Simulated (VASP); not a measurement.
# AlP (F-43m) in VASP: a series of runs, part 2 of 3

VASP 6.6.1. Earlier steps stand in the parts before.

**4. G0W0 quasiparticle levels, PBE**

POSCAR

```
AlP
1.0
    0.0000000000      2.7255000000      2.7255000000
    2.7255000000      0.0000000000      2.7255000000
    2.7255000000      2.7255000000      0.0000000000
P Al
1 1
Direct
    0.7500000000      0.7500000000      0.7500000000
    0.0000000000      0.0000000000      0.0000000000
```

INCAR.step1

```
SYSTEM = AlP
ALGO = Normal
EDIFF = 1E-8
ENCUT = 400
GGA = PE
ISMEAR = 0
LASPH = .True.
LCHARG = .False.
LREAL = .False.
LWAVE = .True.
NELM = 80
PREC = Accurate
SIGMA = 0.01
```

INCAR.step2

```
SYSTEM = AlP
ALGO = Exact
EDIFF = 1E-8
ENCUT = 400
GGA = PE
ISMEAR = 0
ISTART = 1
LASPH = .True.
LCHARG = .False.
LOPTICS = .True.
LREAL = .False.
LWAVE = .True.
NBANDS = 52
NELM = 1
PREC = Accurate
SIGMA = 0.01
```

INCAR.step3

```
SYSTEM = AlP
ALGO = EVGW0
EDIFF = 1E-8
ENCUT = 400
ENCUTGW = 150
GGA = PE
ISMEAR = 0
ISTART = 1
LASPH = .True.
LCHARG = .False.
LREAL = .False.
LWAVE = .False.
NBANDS = 52
NBANDSGW = 12
NELMGW = 1
NOMEGA = 48
PREC = Accurate
PRECFOCK = Fast
SIGMA = 0.01
```

KPOINTS

```
k-points
0
Gamma
  3 3 3
  0 0 0
```

Potentials or basis: VASP PAW PBE potentials, release 64 (P_GW, Al_GW).

On the command line:

```
> cat potpaw_PBE.64/P_GW/POTCAR potpaw_PBE.64/Al_GW/POTCAR > POTCAR
> cp INCAR.step1 INCAR
> mpirun -np 1 vasp_std > vasp.out
> cp INCAR.step2 INCAR
> mpirun -np 1 vasp_std > vasp.out
> cp INCAR.step3 INCAR
> mpirun -np 1 vasp_std > vasp.out
```

OUTCAR:

```text
SYSTEM = AlP
   EDIFF = 1E-8
   ENCUT = 400
   ENCUTGW = 150
   GGA = PE
   ISMEAR = 0
   ISTART = 1
   LASPH = .True.
   LREAL = .False.
   NELMGW = 1
   PREC = Accurate
   PRECFOCK = Fast

 Found      4 irreducible k-points:

 Following reciprocal coordinates:
            Coordinates               Weight
  0.000000  0.000000  0.000000      1.000000
  0.333333  0.000000  0.000000      8.000000
  0.333333  0.333333  0.000000      6.000000
 -0.333333  0.333333  0.000000     12.000000
   k-points           NKPTS =      4   k-points in BZ     NKDIM =     27   number of bands    NBANDS=     52
   number of dos      NEDOS =    301   number of ions     NIONS =      2
   total plane-waves  NPLWV =  21952
   dimension x,y,z NGX =    28 NGY =   28 NGZ =   28
   dimension x,y,z NGXF=    56 NGYF=   56 NGZF=   56
   ions per type =               1   1
   NGX,Y,Z   is equivalent  to a cutoff of  12.08, 12.08, 12.08 a.u.
   NGXF,Y,Z  is equivalent  to a cutoff of  24.15, 24.15, 24.15 a.u.
 SYSTEM =  AlP
   PREC   = accura    normal or accurate (medium, high low for compatibility)
   ISTART =      1    job   : 0-new  1-cont  2-samecut
   ICHARG =      0    charge: 1-file 2-atom 10-const
   ISPIN  =      1    spin polarized calculation?
   LNONCOLLINEAR =      F non collinear calculations
   LSORBIT =      F    spin-orbit coupling
   LASPH  =      T    aspherical Exc in radial PAW
   ENCUT  =  400.0 eV  29.40 Ry    5.42 a.u.   6.29  6.29  6.29*2*pi/ulx,y,z
   NELM   =     60;   NELMIN=  2; NELMDL=  0     # of ELM steps
   EDIFF  = 0.1E-07   stopping-criterion for ELM
   LREAL  =      F    real-space projection
   EDIFFG = 0.1E-06   stopping-criterion for IOM
   NSW    =      0    number of steps for IOM
   IBRION =     -1    ionic relax: 0-MD 1-quasi-New 2-CG
   NFREE  =      0    steps in history (QN), initial steepest desc. (CG)
   ISIF   =      0    stress and relaxation
   ISYM   =      3    0-nonsym 1-usesym 2-fastsym
   POTIM  = 0.5000    time-step for ionic-motion
   TEBEG  =    0.0;   TEEND  =   0.0 temperature during run
   PSTRESS=    0.0 pullay stress
   NELECT =       8.0000    total number of electrons
   NUPDOWN=      -1.0000    fix difference up-down
   EMIN   =  10.00;   EMAX   =-10.00  energy-range for DOS
   EFERMI =   0.00;   METHOD = LEGACY
   ISMEAR =     0;   SIGMA  =   0.01  broadening in eV -4-tet -1-fermi 0-gaus
   EFERMI_NEDOS =   21; number of points for ismear=-14 and -15
   IALGO  =     38    algorithm
   IMIX   =      4    mixing-type and parameters
     AMIX     =   0.40;   BMIX     =  1.00
     AMIX_MAG =   1.60;   BMIX_MAG =  1.00
  volume/ion in A,a.u.               =      20.25       136.63
  Fermi-wavevector in a.u.,A,eV,Ry     =   0.953488  1.801831 12.369596  0.909140
  Thomas-Fermi vector in A             =   2.082148
   LORBIT       =      0    0 simple, 1 ext, 2 COOP (PROOUT), +10 PAW based schemes
   GGA     = PE    functional components
   LHFCALC =     T    Hartree Fock is set to
   PRECFOCK=fast      Normal, Fast or Accurate (Low or Medium for compatibility)
   ENCUT4O =  -1.0   cutoff for four orbital integrals eV
   NKREDX  =     1    reduce k-point grid by
   NKREDY  =     1    reduce k-point grid by
   NKREDZ  =     1    reduce k-point grid by
   AEXX    =    1.0000 exact exchange contribution
   HFSCREEN=    0.0000 screening length (either q_TF or 0.3 A-1)
   HFSCREENC=   0.0000 screening length for correlation (either q_TF or 0.3 A-1)
   ENCUTFOCK=  -1.0 apply spherical cutoff to Coloumb kernel
   IVDW    =     0    specifies the selected vdW correction
   LEPSILON=     F    determine dielectric tensor
   LRPA    =     F    only Hartree local field effects (RPA)
   LRPAFORCE           =     F    calculate RPA forces
   ENCUTGW             = 150.0    cutoff for response function in eV
   ENCUTGWSOFT         = 120.0    soft cutoff for Coulomb kernel in GW response function in eV
   ENCUTLF             =  -1.0    cutoff for local field effects
   NELMGW              =     1    number of iterations in solving QP/BSE equation
   NELMHF              =     1    number of iterations in the inner HF iteration
   NKREDLFX            =     1    NKREDLFY  =   1   NKREDLFZ  =   1
 non-spin polarized calculation
 Gauss-broadening in eV      SIGMA  =   0.01
  energy-cutoff  :      400.00
  volume of cell :       40.49
 maximum number of plane-waves:       751
 NGX is ok and might be reduce to    28
  NGX = 14; NGY = 14; NGZ = 14
   NGX = 13   NGY = 13   NGZ = 13
 maximum number of plane-waves:       172

 QP shifts <psi_nk| G(iteration)W_0 |psi_nk>: iteration 1
 for sc-GW calculations column KS-energies equals QP-energies in previous step
 and V_xc(KS)=  KS-energies - (<T + V_ion + V_H > + <T+V_H+V_ion>^1  + <V_x>^1)

 k-point   1 :       0.0000    0.0000    0.0000
  band No.  KS-energies  QP-energies   sigma(KS)   V_xc(KS)     V^pw_x(r,r')   Z            occupation Imag(sigma)

      1      -7.5324      -8.0346     -11.7341     -11.0661     -18.3884       0.7516       2.0000       1.4135
      2       4.0187       3.5953     -12.5387     -11.9874     -14.4719       0.7679       2.0000       0.0721
      3       4.0187       3.5953     -12.5387     -11.9874     -14.4719       0.7679       2.0000       0.0721
      4       4.0187       3.5953     -12.5387     -11.9874     -14.4719       0.7679       2.0000       0.0721
      5       7.3456       7.8004      -9.5381     -10.1274      -5.2000       0.7718       0.0000      -0.1000
      6       8.5128       9.0115      -8.9913      -9.6477      -4.7205       0.7599       0.0000      -0.1016
      7       8.5128       9.0115      -8.9913      -9.6477      -4.7205       0.7599       0.0000      -0.1016
      8       8.5128       9.0115      -8.9913      -9.6477      -4.7205       0.7599       0.0000      -0.1016
      9      12.7753      13.3995      -9.1180      -9.9371      -4.1380       0.7621       0.0000      -0.1762
     10      12.7753      13.3995      -9.1180      -9.9371      -4.1380       0.7621       0.0000      -0.1762
     11      14.2953      14.3792      -7.6172      -7.7230      -2.1976       0.7924       0.0000      -0.4109
     12      16.2351      16.3652      -7.8143      -7.9855      -2.0546       0.7602       0.0000      -0.5994
[... 36 lines left out ...]
      1      -5.3117      -5.6785     -12.5958     -12.0561     -18.5215       0.6797       2.0000       0.8579
      2      -0.9401      -1.5393     -11.2441     -10.4170     -14.5553       0.7244       2.0000       0.2111
      3       0.4340      -0.1783     -10.9837     -10.1584     -13.5865       0.7418       2.0000       0.1343
      4       2.5228       2.0031     -11.9647     -11.2766     -14.1946       0.7552       2.0000       0.0828
      5       6.7840       7.0737      -8.4103      -8.7828      -4.3897       0.7775       0.0000      -0.0862
      6      10.4002      10.8544      -9.4580     -10.0453      -4.9273       0.7733       0.0000      -0.1496
      7      11.5513      12.0470      -9.1623      -9.8322      -4.1492       0.7400       0.0000      -0.2125
      8      11.8217      12.3996      -9.8752     -10.6619      -5.0233       0.7346       0.0000      -0.1877
      9      12.9119      13.4314      -9.1170      -9.8040      -4.0417       0.7562       0.0000      -0.2417
     10      12.9185      13.2797      -8.8442      -9.3299      -3.2713       0.7435       0.0000      -0.3230
     11      19.2480      19.5118      -8.3826      -8.7311      -2.4089       0.7568       0.0000      -0.7251
     12      19.7020      19.9080      -8.4406      -8.7116      -2.3053       0.7602       0.0000      -0.8343
```

Wall time 21 s (1 thread of Intel Xeon Platinum 8559C (Emerald Rapids), shared host); peak memory 0.21 GiB.

These settings aren't checked as converged: the numbers below hold their error.

What came out:

```yaml
Band_gap_on_the_k_mesh_mean-field_level: 2.15 eV, indirect (least direct gap 3.33 eV)
Quasiparticle_gap: 2.82 eV
Least_direct_quasiparticle_gap: 4.21 eV
```

Caveat: the k mesh is coarse (spacing up to 0.67 Å⁻¹), so the values aren't converged; bands, screening cutoff and mesh are small and nothing is extrapolated, so the quasiparticle values aren't converged; an odd mesh through Γ misses points on the zone boundary, where band edges often lie.

**5. G0W0 quasiparticle levels, PBE**

POSCAR is that of step 4.

INCAR.step1: that of step 4 with these lines changed.

```diff
@@ -3,3 +3,3 @@
 EDIFF = 1E-8
-ENCUT = 400
+ENCUT = 450
 GGA = PE
```

INCAR.step2: that of step 4 with these lines changed.

```diff
@@ -3,3 +3,3 @@
 EDIFF = 1E-8
-ENCUT = 400
+ENCUT = 450
 GGA = PE
```

INCAR.step3: that of step 4 with these lines changed.

```diff
@@ -3,3 +3,3 @@
 EDIFF = 1E-8
-ENCUT = 400
+ENCUT = 450
 ENCUTGW = 150
@@ -15,3 +15,3 @@
 NELMGW = 1
-NOMEGA = 48
+NOMEGA = 36
 PREC = Accurate
```

KPOINTS is that of step 4.

Potentials or basis: VASP PAW PBE potentials, release 64 (P_GW, Al_GW).

On the command line:

```
> cat potpaw_PBE.64/P_GW/POTCAR potpaw_PBE.64/Al_GW/POTCAR > POTCAR
> cp INCAR.step1 INCAR
> mpirun -np 1 vasp_std > vasp.out
> cp INCAR.step2 INCAR
> mpirun -np 1 vasp_std > vasp.out
> cp INCAR.step3 INCAR
> mpirun -np 1 vasp_std > vasp.out
```

OUTCAR:

```text
SYSTEM = AlP
   EDIFF = 1E-8
   ENCUT = 450
   ENCUTGW = 150
   GGA = PE
   ISMEAR = 0
   ISTART = 1
   LASPH = .True.
   LREAL = .False.
   NELMGW = 1
   PREC = Accurate
   PRECFOCK = Fast

 Found      4 irreducible k-points:

 Following reciprocal coordinates:
            Coordinates               Weight
  0.000000  0.000000  0.000000      1.000000
  0.333333  0.000000  0.000000      8.000000
  0.333333  0.333333  0.000000      6.000000
 -0.333333  0.333333  0.000000     12.000000
   k-points           NKPTS =      4   k-points in BZ     NKDIM =     27   number of bands    NBANDS=     52
   number of dos      NEDOS =    301   number of ions     NIONS =      2
   total plane-waves  NPLWV =  21952
   dimension x,y,z NGX =    28 NGY =   28 NGZ =   28
   dimension x,y,z NGXF=    56 NGYF=   56 NGZF=   56
   ions per type =               1   1
   NGX,Y,Z   is equivalent  to a cutoff of  12.08, 12.08, 12.08 a.u.
   NGXF,Y,Z  is equivalent  to a cutoff of  24.15, 24.15, 24.15 a.u.
 SYSTEM =  AlP
   PREC   = accura    normal or accurate (medium, high low for compatibility)
   ISTART =      1    job   : 0-new  1-cont  2-samecut
   ICHARG =      0    charge: 1-file 2-atom 10-const
   ISPIN  =      1    spin polarized calculation?
   LNONCOLLINEAR =      F non collinear calculations
   LSORBIT =      F    spin-orbit coupling
   LASPH  =      T    aspherical Exc in radial PAW
   ENCUT  =  450.0 eV  33.07 Ry    5.75 a.u.   6.67  6.67  6.67*2*pi/ulx,y,z
   NELM   =     60;   NELMIN=  2; NELMDL=  0     # of ELM steps
   EDIFF  = 0.1E-07   stopping-criterion for ELM
   LREAL  =      F    real-space projection
   EDIFFG = 0.1E-06   stopping-criterion for IOM
   NSW    =      0    number of steps for IOM
   IBRION =     -1    ionic relax: 0-MD 1-quasi-New 2-CG
   NFREE  =      0    steps in history (QN), initial steepest desc. (CG)
   ISIF   =      0    stress and relaxation
   ISYM   =      3    0-nonsym 1-usesym 2-fastsym
   POTIM  = 0.5000    time-step for ionic-motion
   TEBEG  =    0.0;   TEEND  =   0.0 temperature during run
   PSTRESS=    0.0 pullay stress
   NELECT =       8.0000    total number of electrons
   NUPDOWN=      -1.0000    fix difference up-down
   EMIN   =  10.00;   EMAX   =-10.00  energy-range for DOS
   EFERMI =   0.00;   METHOD = LEGACY
   ISMEAR =     0;   SIGMA  =   0.01  broadening in eV -4-tet -1-fermi 0-gaus
   EFERMI_NEDOS =   21; number of points for ismear=-14 and -15
   IALGO  =     38    algorithm
   IMIX   =      4    mixing-type and parameters
     AMIX     =   0.40;   BMIX     =  1.00
     AMIX_MAG =   1.60;   BMIX_MAG =  1.00
  volume/ion in A,a.u.               =      20.25       136.63
  Fermi-wavevector in a.u.,A,eV,Ry     =   0.953488  1.801831 12.369596  0.909140
  Thomas-Fermi vector in A             =   2.082148
   LORBIT       =      0    0 simple, 1 ext, 2 COOP (PROOUT), +10 PAW based schemes
   GGA     = PE    functional components
   LHFCALC =     T    Hartree Fock is set to
   PRECFOCK=fast      Normal, Fast or Accurate (Low or Medium for compatibility)
   ENCUT4O =  -1.0   cutoff for four orbital integrals eV
   NKREDX  =     1    reduce k-point grid by
   NKREDY  =     1    reduce k-point grid by
   NKREDZ  =     1    reduce k-point grid by
   AEXX    =    1.0000 exact exchange contribution
   HFSCREEN=    0.0000 screening length (either q_TF or 0.3 A-1)
   HFSCREENC=   0.0000 screening length for correlation (either q_TF or 0.3 A-1)
   ENCUTFOCK=  -1.0 apply spherical cutoff to Coloumb kernel
   IVDW    =     0    specifies the selected vdW correction
   LEPSILON=     F    determine dielectric tensor
   LRPA    =     F    only Hartree local field effects (RPA)
   LRPAFORCE           =     F    calculate RPA forces
   ENCUTGW             = 150.0    cutoff for response function in eV
   ENCUTGWSOFT         = 120.0    soft cutoff for Coulomb kernel in GW response function in eV
   ENCUTLF             =  -1.0    cutoff for local field effects
   NELMGW              =     1    number of iterations in solving QP/BSE equation
   NELMHF              =     1    number of iterations in the inner HF iteration
   NKREDLFX            =     1    NKREDLFY  =   1   NKREDLFZ  =   1
 non-spin polarized calculation
 Gauss-broadening in eV      SIGMA  =   0.01
  energy-cutoff  :      450.00
  volume of cell :       40.49
 maximum number of plane-waves:       893
 NGX is ok and might be reduce to    28
  NGX = 16; NGY = 16; NGZ = 16
   NGX = 13   NGY = 13   NGZ = 13
 maximum number of plane-waves:       172

 QP shifts <psi_nk| G(iteration)W_0 |psi_nk>: iteration 1
 for sc-GW calculations column KS-energies equals QP-energies in previous step
 and V_xc(KS)=  KS-energies - (<T + V_ion + V_H > + <T+V_H+V_ion>^1  + <V_x>^1)

 k-point   1 :       0.0000    0.0000    0.0000
  band No.  KS-energies  QP-energies   sigma(KS)   V_xc(KS)     V^pw_x(r,r')   Z            occupation Imag(sigma)

      1      -7.5325      -8.0414     -11.7721     -11.0661     -18.3884       0.7209       2.0000       1.4341
      2       4.0186       3.5908     -12.5467     -11.9873     -14.4720       0.7647       2.0000       0.0895
      3       4.0186       3.5908     -12.5467     -11.9873     -14.4720       0.7647       2.0000       0.0895
      4       4.0186       3.5908     -12.5467     -11.9873     -14.4720       0.7647       2.0000       0.0895
      5       7.3455       7.7986      -9.5346     -10.1275      -5.2000       0.7643       0.0000      -0.1263
      6       8.5126       9.0069      -9.0049      -9.6479      -4.7204       0.7687       0.0000      -0.1282
      7       8.5126       9.0069      -9.0049      -9.6479      -4.7204       0.7687       0.0000      -0.1282
      8       8.5126       9.0069      -9.0049      -9.6479      -4.7204       0.7687       0.0000      -0.1282
      9      12.7747      13.4080      -9.1132      -9.9378      -4.1382       0.7680       0.0000      -0.2287
     10      12.7747      13.4080      -9.1132      -9.9378      -4.1382       0.7680       0.0000      -0.2287
     11      14.2953      14.3875      -7.6044      -7.7231      -2.1975       0.7778       0.0000      -0.4329
     12      16.2347      16.3685      -7.8072      -7.9861      -2.0547       0.7478       0.0000      -0.6191

 k-point   2 :       0.3333    0.0000    0.0000
  band No.  KS-energies  QP-energies   sigma(KS)   V_xc(KS)     V^pw_x(r,r')   Z            occupation Imag(sigma)

      1      -6.4231      -6.8383     -12.0489     -11.4445     -18.3317       0.6869       2.0000       1.1338
      2      -0.3697      -0.9708     -11.2860     -10.4656     -14.3445       0.7327       2.0000       0.2130
      3       3.3930       2.9274     -12.3196     -11.7084     -14.3647       0.7617       2.0000       0.0956
      4       3.3930       2.9274     -12.3196     -11.7084     -14.3647       0.7617       2.0000       0.0956
      5       7.0417       7.4741      -9.0871      -9.6493      -4.9779       0.7690       0.0000      -0.1102
      6       8.9975       9.4601      -8.8390      -9.4455      -4.4446       0.7628       0.0000      -0.1457
      7       8.9975       9.4601      -8.8390      -9.4455      -4.4446       0.7628       0.0000      -0.1457
      8      11.9581      12.2461      -9.1262      -9.5116      -3.9971       0.7473       0.0000      -0.2891
      9      13.0822      13.5986      -9.0511      -9.7322      -3.9048       0.7583       0.0000      -0.3059
     10      13.0822      13.5986      -9.0511      -9.7322      -3.9048       0.7583       0.0000      -0.3059
     11      14.3335      14.5100      -8.0720      -8.3012      -2.6728       0.7698       0.0000      -0.4219
     12      19.3092      19.6656      -8.6761      -9.1573      -2.4778       0.7408       0.0000      -0.7885

 k-point   3 :       0.3333    0.3333    0.0000
  band No.  KS-energies  QP-energies   sigma(KS)   V_xc(KS)     V^pw_x(r,r')   Z            occupation Imag(sigma)

      1      -6.0259      -6.4399     -12.1760     -11.5766     -18.3027       0.6907       2.0000       1.0342
      2      -0.0355      -0.5858     -11.6593     -10.9059     -14.6450       0.7304       2.0000       0.1985
      3       2.2577       1.7181     -11.8564     -11.1367     -14.1656       0.7497       2.0000       0.1090
      4       2.2577       1.7181     -11.8564     -11.1367     -14.1656       0.7497       2.0000       0.1090
      5       6.1650       6.4150      -8.2838      -8.6047      -4.3766       0.7792       0.0000      -0.1040
      6       7.1497       7.4908      -8.5181      -8.9580      -4.4708       0.7752       0.0000      -0.1116
      7      12.4416      13.0149      -9.6569     -10.4213      -4.4706       0.7499       0.0000      -0.2961
      8      12.4416      13.0149      -9.6569     -10.4213      -4.4706       0.7499       0.0000      -0.2961
      9      13.6936      14.2431      -9.9129     -10.6444      -4.5671       0.7513       0.0000      -0.3431
     10      14.8508      15.4674      -9.2787     -10.1043      -3.8651       0.7469       0.0000      -0.3808
     11      18.3876      18.8820      -9.2946      -9.9633      -2.9702       0.7393       0.0000      -0.8136
     12      18.3876      18.8820      -9.2946      -9.9633      -2.9702       0.7393       0.0000      -0.8136

 k-point   4 :      -0.3333    0.3333    0.0000
  band No.  KS-energies  QP-energies   sigma(KS)   V_xc(KS)     V^pw_x(r,r')   Z            occupation Imag(sigma)

      1      -5.3117      -5.6981     -12.6133     -12.0561     -18.5217       0.6935       2.0000       0.9156
      2      -0.9402      -1.5410     -11.2449     -10.4171     -14.5550       0.7257       2.0000       0.2439
      3       0.4339      -0.1826     -10.9884     -10.1583     -13.5865       0.7428       2.0000       0.1564
      4       2.5228       2.0008     -11.9672     -11.2765     -14.1946       0.7558       2.0000       0.1032
      5       6.7839       7.0760      -8.4069      -8.7830      -4.3897       0.7767       0.0000      -0.1086
      6      10.4000      10.8436      -9.4601     -10.0455      -4.9274       0.7579       0.0000      -0.1663
      7      11.5511      12.0421      -9.1715      -9.8324      -4.1493       0.7429       0.0000      -0.2548
      8      11.8214      12.3955      -9.8900     -10.6622      -5.0235       0.7435       0.0000      -0.2308
      9      12.9114      13.4360      -9.1172      -9.8046      -4.0419       0.7632       0.0000      -0.2917
     10      12.9183      13.2948      -8.8264      -9.3301      -3.2712       0.7474       0.0000      -0.3724
     11      19.2473      19.5187      -8.3701      -8.7317      -2.4092       0.7506       0.0000      -0.7590
     12      19.7016      19.9281      -8.4119      -8.7127      -2.3057       0.7529       0.0000      -0.8675
```

It took 24 s on 1 thread of Intel Xeon Platinum 8559C (Emerald Rapids), shared host; peak memory 0.24 GiB.

The run converged, but some of its settings lie outside the range that counts as converged, so its numbers aren't taken as properties of the crystal.

What came out:

| Quantity | Value |
| --- | --- |
| Band gap on the k mesh, mean-field level | 2.15 eV, indirect (least direct gap 3.33 eV) |
| Quasiparticle gap | 2.82 eV |
| Least direct quasiparticle gap | 4.21 eV |

Caveat: the k mesh is coarse (spacing up to 0.67 Å⁻¹), so the values aren't converged; bands, screening cutoff and mesh are small and nothing is extrapolated, so the quasiparticle values aren't converged; an odd mesh through Γ misses points on the zone boundary, where band edges often lie.

(Part 2 of 3 ends here.)
